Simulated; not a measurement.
# MnO2 (P6_3/mmc): notebook

Runs on MnO2. Level: PBEsol. Tasks: single point.

Everything below comes from runs of the program. Logs are shortened: lines on timing, memory, paths and dates and some standing lists are left out, and cuts for length are marked.

## (1) The structure

It takes space group P6_3/mmc (No. 194, hexagonal). The conventional cell has a = 2.855 Å, b = 2.855 Å, c = 10.222 Å, α = 90.00°, β = 90.00°, γ = 120.00°. Mn (site symmetry -3m) has 6 O at 1.90 Å as nearest neighbours. O (site symmetry 3m) has 3 Mn at 1.90 Å as nearest neighbours.

Measurements of this composition are mostly on another form, of space group No. 136.

## (2) Single point, PBEsol

input.yaml

```yaml
crystal:
  lattice:
    - [2.8549554371, 0.0, 0.0]
    - [-1.4274777185, 2.4724639352, 0.0]
    - [0.0, 0.0, 10.2217427273]
  atoms:
    - { symbol: Mn, position: [0.0, 0.0, 0.5] }
    - { symbol: Mn, position: [0.0, 0.0, 0.0] }
    - { symbol: O, position: [0.6666666667, 0.3333333333, 0.40685645] }
    - { symbol: O, position: [0.6666666667, 0.3333333333, 0.09314355] }
    - { symbol: O, position: [0.3333333333, 0.6666666667, 0.59314355] }
    - { symbol: O, position: [0.3333333333, 0.6666666667, 0.90685645] }
hamiltonian:
  xc: pbesol
  pseudopotentials: { kind: paw }
kpoints:
  mp_grid: { grid: [11, 11, 3] }
scf:
  occupations: { method: fermi_dirac, width: 0.05 }
output:
  forces: true
  stress: true
  eigenvalues: true
  write_density: true
  write_potential: true
  elf: true
  volumetric_format: npy
```

Potentials or basis: built-in PAW.

Launch:

```sh
dft run input.yaml --threads 2 --pin off --max-ram 5632MiB --backend cpu --events-out ev --progress --plain --runs-dir out
```

The program printed:

```text
Warning: RAYON_NUM_THREADS=2 ignored (pool sized by the plan → 2); use --threads N
Engine: dft, aarch64-unknown-linux-gnu
Pseudopotentials: kind: paw
Pseudopotential: Mn, paw, valence charge 15, recommended cutoff 420 eV (normal), Mn.paw
Pseudopotential: O, paw, valence charge 6, recommended cutoff 420 eV (normal), O.paw
Functional definition: PBEsol
  exchange = pbesol_x
  correlation = pbesol_c
Crystal: 6 atoms, lattice volume = 72.153 Å³
Basis set: ecut = 420 eV, 1427 PW (Γ), exchange–correlation on 40×40×144 points (8 copies of the dense FFT grid, shifted against one another)
Bands: 33, of which v1, the nominal top of the filled ones, is band 27 counted from 1 (26 counted from 0)
Symmetry: 24 space group operations
Space group: P63/mmc (ITA 194), of the structure as read, at distance tolerance 4.2e-5 Å
k-points: 32 of 363
Non-local potential: Mn, projectors of the file, l = 0: 3, l = 1: 2, l = 2: 3, l = 3: 1
Non-local potential: O, projectors of the file, l = 0: 2, l = 1: 2, l = 2: 1
PAW form: soft (Blöchl's): semilocal exchange-correlation on the pseudo side does not see the compensation charge
PAW frozen core: Mn, regenerated for the run's functional, and the local potential with it (the file was generated under x = pbe(κ = 0.804, μ = 0.2195149727645171), c = pbe(β = 0.06672455060314922))
PAW frozen core: O, regenerated for the run's functional, and the local potential with it (the file was generated under x = pbe(κ = 0.804, μ = 0.2195149727645171), c = pbe(β = 0.06672455060314922))
PAW one-centre angular grid: Mn, 590 points (default); XC on 64 Gauss nodes
PAW one-centre angular grid: O, 110 points (default); XC on 64 Gauss nodes
Initial density: superposition of atomic densities (neutral atoms: chi_scale 0, normalization atom), corrected by the library's trained network
Initial wavefunctions: pseudopotential atomic-orbital guess
Functional: x = pbesol(κ = 0.804, μ = 0.12345679012345678), c = pbesol(β = 0.046)
SCF iter   1: F=—  HF=-9978.560359 eV  |F-HF|=—  |Δ(HF+E_count)|=         —  Δρ=1.78e-2  dr2=1.49e-1  ethr=1.77e-3  ⟨swp⟩=6.8  Hψ=4278  notcnv=0
preconditioner: auto → LDOS  [metal: Δε(μ)=0.010 eV  Ē_g=8.198 eV  σ=0.050 eV  W_gap=0.05  n_scr=14 (ndim 8)  ℏωp=26.9 eV  f_vac=0.255  D(μ)=9.30/eV (n_scr^D=134)  β→1.0]
SCF iter   2: F=—  HF=-9978.544988 eV  |F-HF|=—  |Δ(HF+E_count)|=   1.54e-2  Δρ=1.50e-2  dr2=6.19e-2  ethr=2.76e-4  ⟨swp⟩=3.0  Hψ=2216  notcnv=0
SCF iter   3: F=—  HF=-9978.527793 eV  |F-HF|=—  |Δ(HF+E_count)|=   1.72e-2  Δρ=5.11e-3  dr2=5.76e-3  ethr=1.15e-4  ⟨swp⟩=2.6  Hψ=1979  notcnv=0
SCF iter   4: F=—  HF=-9978.526379 eV  |F-HF|=—  |Δ(HF+E_count)|=   1.41e-3  Δρ=8.86e-4  dr2=2.05e-4  ethr=1.07e-5  ⟨swp⟩=2.1  Hψ=1263  notcnv=0
SCF iter   5: F=—  HF=-9978.526414 eV  |F-HF|=—  |Δ(HF+E_count)|=   3.54e-5  Δρ=2.89e-4  dr2=3.54e-5  ethr=3.79e-7  ⟨swp⟩=2.2  Hψ=1833  notcnv=0
SCF iter   6: F=—  HF=-9978.526429 eV  |F-HF|=—  |Δ(HF+E_count)|=   1.46e-5  Δρ=7.45e-5  dr2=1.84e-6  ethr=6.55e-8  ⟨swp⟩=2.1  Hψ=1418  notcnv=0
SCF iter   7: F=—  HF=-9978.526430 eV  |F-HF|=—  |Δ(HF+E_count)|=   8.68e-7  Δρ=1.63e-5  dr2=1.38e-7  ethr=3.42e-9  ⟨swp⟩=2.1  Hψ=1533  notcnv=0
SCF iter   8: F=-9978.526430 eV  HF=-9978.526430 eV  |F-HF|=8.75e-9  |Δ(HF+E_count)|=   1.23e-8  Δρ=3.56e-6  dr2=9.81e-9  ethr=1.85e-10  ⟨swp⟩=9.1  Hψ=7297  notcnv=0
SCF 1 converged in 8 iterations: F = -9978.526430 eV  dr2 = 9.81e-9
SCF converged after 8 iterations
Free energy (F): -9978.526430 eV
Harris-Foulkes:  -9978.526430 eV  (|F-HF|=8.75e-9)
Internal energy: -9978.444094 eV  (E = F + TS)
E sigma→0 (E₀):  -9978.485262 eV
Entropy (-TS):   -0.082336 eV (-13.723 meV/atom)
Fermi energy:    6.612359 eV
--- Per-component energies (eV) ---
  E_band       = -798.656011
  E_kinetic    = 1297.552316
  E_local      = -8293.035093  (includes V_loc(G=0)·N_el)
  E_nonlocal   = 666.806763
  E_hartree    = 3452.814713
  E_xc         = -514.917185
  E_vxc        = -661.175420  (∫ρ·V_xc dr)
  E_paw        = -3135.427828  (= ΣΔE_a)
  E_vpaw       = -714.435084  (= ΣTr[D̂ρ^β])
  E_aug_tail   = 0.009428  (compensation charges beyond the density's cutoff)
  E_ewald      = -3452.727662
  E_core_change = 0.480452  (= ΣΔE_core)
  E_smearing   = -0.082336  (= −TS)
  E_closure    = -0.000000  (closes the sum)
  Σ components = -9978.526430   (vs F -9978.526430, Δ=0.00e0)
--- Forces (eV/Å), atoms counted from 1 ---
  atom   1  Mn     0.00000000     0.00000000     0.00000000
  atom   2  Mn     0.00000000    -0.00000000    -0.00000000
  atom   3  O     -0.00000000     0.00000000     0.54876799
  atom   4  O     -0.00000000     0.00000000    -0.54876799
  atom   5  O      0.00000000    -0.00000000    -0.54876799
  atom   6  O      0.00000000    -0.00000000     0.54876799
  max |Σ_I F_I| component: 2.22e-16 eV/Å
--- Stress (GPa, compression-positive) ---
      -14.724016       0.000000       0.000000
        0.000000     -14.724016       0.000000
        0.000000       0.000000      -4.437090
  P = ⅓ Tr σ = -11.2950 GPa (-112.950 kbar)
--- Band table (eV; the first three rows and the last of 32) ---
  k-point 0: bands = ["-73.1516", "-73.1516", "-42.0176", "-42.0176", "-42.0176", "-42.0176", "-41.8503", "-41.8503", "-13.2538", "-13.2130", "-11.1531", "-11.0812", "0.5391", "0.8735", "0.8735", "0.8813", "0.8813", "0.9566", "3.9583", "4.7035", "4.7451", "4.7451", "4.7680", "4.7680", "5.7488", "5.7488", "5.7505", "5.7505", "7.4526", "7.6097", "9.9250", "9.9250", "9.9464"]
  k-point 1: bands = ["-73.1516", "-73.1516", "-42.0176", "-42.0176", "-42.0176", "-42.0176", "-41.8503", "-41.8503", "-13.2438", "-13.2234", "-11.1349", "-11.0990", "0.6320", "0.8389", "0.8757", "0.8757", "0.8794", "0.8794", "4.1499", "4.5200", "4.7511", "4.7511", "4.7624", "4.7624", "5.7493", "5.7493", "5.7501", "5.7501", "7.4989", "7.5766", "9.9306", "9.9306", "9.9411"]
  k-point 2: bands = ["-73.1500", "-73.1500", "-42.0324", "-42.0324", "-42.0209", "-42.0209", "-41.8478", "-41.8478", "-13.1480", "-13.1075", "-11.1756", "-11.1069", "0.6589", "0.7630", "0.8096", "0.9512", "0.9595", "1.0684", "4.0536", "4.1525", "4.2511", "4.3987", "4.4189", "4.8398", "5.9858", "6.0174", "6.0641", "6.0695", "7.4457", "7.6075", "9.6540", "9.7169", "9.8628"]
  k-point 31: bands = ["-73.1287", "-73.1287", "-42.1611", "-42.1611", "-42.1246", "-42.1246", "-41.8145", "-41.8145", "-11.5281", "-11.5203", "-11.4907", "-11.4829", "0.5216", "0.5583", "0.7421", "0.7724", "1.5495", "1.5848", "2.8016", "2.8678", "3.0460", "3.1294", "3.4729", "3.5551", "6.0977", "6.1078", "6.8480", "6.8801", "7.0467", "7.0862", "9.2555", "9.2572", "9.3035"]
```

Wall time 2.7 s (2 threads of Arm Neoverse V2, shared host); peak memory 0.37 GiB.

Results:

```
Free energy            : -9978.5264 eV
Pressure               : -11.3 GPa
Largest force          : 0.549 eV/Å
Band gap on the k mesh : none (metal or under the smearing width)
```

Forces on the atoms (eV/Å):
```
Mn   0.000  0.000  0.000
Mn   0.000  0.000  0.000
O    0.000  0.000  0.549
O    0.000  0.000 -0.549
O    0.000  0.000 -0.549
O    0.000  0.000  0.549
```

Levels at points of the mesh, in eV from the Fermi level:
| k point | band 25 | band 26 | band 27 | band 28 | band 29 | band 30 | band 31 | band 32 |
| --- | --- | --- | --- | --- | --- | --- | --- | --- |
| (0.00, 0.00, 0.00) | -0.86 | -0.86 | -0.86 | -0.86 | 0.84 | 1.00 | 3.31 | 3.31 |

Caveat: the pressure holds a Pulay correction of +0.7 GPa for the finite cutoff; the run has no spin polarisation; semilocal functionals often make such compounds metallic where correlation or magnetic order opens a gap, which also shifts bond lengths; the PAW data sets come from PBE, with cores solved anew for the run's functional, which leaves a small shift of forces and pressure.

## (3) Single point, PBEsol, collinear spin, ferromagnetic start

Changes to input.yaml since step 2:

```diff
@@ -6,4 +6,4 @@
   atoms:
-    - { symbol: Mn, position: [0.0, 0.0, 0.5] }
-    - { symbol: Mn, position: [0.0, 0.0, 0.0] }
+    - { symbol: Mn, position: [0.0, 0.0, 0.5], spin: 4.0 }
+    - { symbol: Mn, position: [0.0, 0.0, 0.0], spin: 4.0 }
     - { symbol: O, position: [0.6666666667, 0.3333333333, 0.40685645] }
@@ -15,2 +15,4 @@
   pseudopotentials: { kind: paw }
+magnetization:
+  spin_polarized: true
 kpoints:
@@ -23,5 +25 @@
   eigenvalues: true
-  write_density: true
-  write_potential: true
-  elf: true
-  volumetric_format: npy
```

Potentials or basis: built-in PAW.

Launch:

```sh
dft run input.yaml --threads 2 --pin off --max-ram 5632MiB --backend cpu --events-out ev --progress --plain --runs-dir out
```

Run time: 6.2 s. Hardware: 2 threads of Arm Neoverse V2, shared host; peak memory 0.44 GiB.

It converged, with:

```yaml
Free_energy: -9980.6902 eV
Pressure: -2.3 GPa
Largest_force: 0.190 eV/Å
Band_gap_on_the_k_mesh: 0.80 eV, indirect (least direct gap 0.84 eV)
Net_moment: 6.00 μB per cell
Absolute_moment: 6.08 μB per cell
Site_moments: Mn +2.49; O +0.05 μB
```

Forces in eV/Å, atoms in the order of the input:
```
Mn   0.000  0.000  0.000
Mn   0.000  0.000  0.000
O    0.000  0.000  0.190
O    0.000  0.000 -0.190
O    0.000  0.000 -0.190
O    0.000  0.000  0.190
```

Stress tensor (GPa, compression positive):
```
-2.92  0.00  0.00
 0.00 -2.92  0.00
 0.00  0.00 -1.01
```

Levels at points of the mesh, in eV from the valence-band top:
Spin up:
| k point | band 26 | band 27 | band 28 | band 29 | band 30 | band 31 | band 32 | band 33 | band 34 | band 35 |
| --- | --- | --- | --- | --- | --- | --- | --- | --- | --- | --- |
| (0.00, 0.00, 0.00) | -1.46 | -1.44 | -1.44 | -0.28 | -0.04 | 2.90 | 2.90 | 2.92 | 2.92 | 6.70 |
Spin down:
```
           k point  band 21  band 22  band 23  band 24  band 25  band 26  band 27  band 28
(0.00, 0.00, 0.00)    -1.37    -1.35    -1.35    -1.32     0.80     0.80     0.80     0.80
```

Caveat: odd divisions of the mesh miss points on the zone boundary, where band edges often lie, so the gap on the mesh can be too wide; the pressure holds a Pulay correction of +0.7 GPa for the finite cutoff; only a ferromagnetic start was run, and an antiferromagnetic order may lie lower in energy; the PAW data sets come from PBE, with cores solved anew for the run's functional, which leaves a small shift of forces and pressure. A k mesh can miss the band edges.

## (4) Single point, PBEsol, collinear spin, antiferromagnetic start

Changes to input.yaml since step 3:

```diff
@@ -7,3 +7,3 @@
     - { symbol: Mn, position: [0.0, 0.0, 0.5], spin: 4.0 }
-    - { symbol: Mn, position: [0.0, 0.0, 0.0], spin: 4.0 }
+    - { symbol: Mn, position: [0.0, 0.0, 0.0], spin: -4.0 }
     - { symbol: O, position: [0.6666666667, 0.3333333333, 0.40685645] }
```

Launch:

```sh
dft run input.yaml --threads 2 --pin off --max-ram 5632MiB --backend cpu --events-out ev --progress --plain --runs-dir out
```

It took 8.6 s on 2 threads of Arm Neoverse V2, shared host; peak memory 0.48 GiB.

Results (log left out):

```yaml
Free_energy: -9980.6912 eV
Pressure: -2.3 GPa
Largest_force: 0.190 eV/Å
Band_gap_on_the_k_mesh: 0.90 eV, indirect (least direct gap 0.94 eV)
Net_moment: 0.00 μB per cell
Absolute_moment: 6.07 μB per cell
Site_moments: Mn +2.49, -2.49; O +0.05, -0.05 μB
```

Forces in eV/Å, atoms in the order of the input:
```
Mn   0.000  0.000  0.000
Mn   0.000  0.000  0.000
O    0.000  0.000  0.190
O    0.000  0.000 -0.190
O    0.000  0.000 -0.190
O    0.000  0.000  0.190
```

Stress tensor (GPa, compression positive):
```
-2.94  0.00  0.00
 0.00 -2.94  0.00
 0.00  0.00 -1.05
```

Levels at points of the mesh, in eV from the valence-band top:
Spin up:
```
           k point  band 24  band 25  band 26  band 27  band 28  band 29  band 30  band 31
(0.00, 0.00, 0.00)    -1.30    -1.26    -1.26    -0.06     0.90     0.90     2.59     3.01
```
Spin down:
```tsv
k point	band 25	band 26	band 27	band 28	band 29	band 30
(0.00, 0.00, 0.00)	-1.26	-1.26	-0.06	0.90	0.90	2.59
```

Caveat: odd divisions of the mesh miss points on the zone boundary, where band edges often lie, so the gap on the mesh can be too wide; the pressure holds a Pulay correction of +0.7 GPa for the finite cutoff; the PAW data sets come from PBE, with cores solved anew for the run's functional, which leaves a small shift of forces and pressure.

## (5) The runs side by side

| spin | gap on the mesh (eV) | pressure (GPa) | moment (μB) | largest force (eV/Å) |
| --- | --- | --- | --- | --- |
| off | none | -11.3 | - | 0.55 |
| collinear, ferromagnetic start | 0.80 | -2.3 | 6.00 | 0.19 |
| collinear, antiferromagnetic start | 0.90 | -2.3 | 0.00 | 0.19 |

Alike in all rows: task single point; level PBEsol; potentials or basis built-in PAW; cell as given; k mesh 11 × 11 × 3; cutoff (eV) 420; smearing fermi-dirac 0.05 eV.

On the cell as given the gap runs from zero (PBEsol) to 0.90 eV (PBEsol).

Caveats: the PAW data sets come from PBE, with cores solved anew for the run's functional, which leaves a small shift of forces and pressure; odd divisions of the mesh miss points on the zone boundary, where band edges often lie, so the gap on the mesh can be too wide (some runs); semilocal functionals often make such compounds metallic where correlation or magnetic order opens a gap, which also shifts bond lengths (some runs).

Absolute energies hang on the potentials; compare differences alone.
